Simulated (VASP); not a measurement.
Crystal: AgI (Iodargyrite).

```
CELL_PARAMETERS angstrom
4.59000 0.00000 0.00000
-2.29500 3.97506 0.00000
0.00000 0.00000 7.52000
ATOMIC_POSITIONS crystal
I 0.33333 0.66667 0.50000
I 0.66667 0.33333 0.00000
Ag 0.33333 0.66667 0.13000
Ag 0.66667 0.33333 0.63000
```

Base run:

| Property | Result |
| --- | --- |
| Program | VASP 6.6.1 |
| Functional | HSE03 |
| Potentials or basis | VASP PAW PBE potentials, release 64 (I, Ag) |
| Cutoff | 520 eV |
| k mesh | 6 × 6 × 4 |
| Occupations | gaussian, width 0.02 eV |
| Spin | no spin polarisation |

Its results: band gap on the k mesh 2.31 eV, direct; pressure 1.6 GPa; largest force 0.082 eV/Å.

Problem. The run is repeated on the same cell with these changes: functional from HSE03 to HSE06. What comes out?

Solution. Band gap on the k mesh 2.53 eV, direct; pressure 1.6 GPa; largest force 0.081 eV/Å.

Caveats: the PAW data sets were made with another functional, which shifts forces and pressure a little; spin-orbit coupling is left out, which moves the levels of the heavy elements.

Wall time of the runs with 4 atoms in the input: HSE03 band structure, 1.9 h; HSE06 band structure, 2.1 h. They ran on 4 MPI ranks of AMD EPYC 9R14 (Zen 4). Launch command: `mpirun -np 4 vasp_std > vasp.out`. Each time covers all that its run computed. The hosts were shared with other jobs.
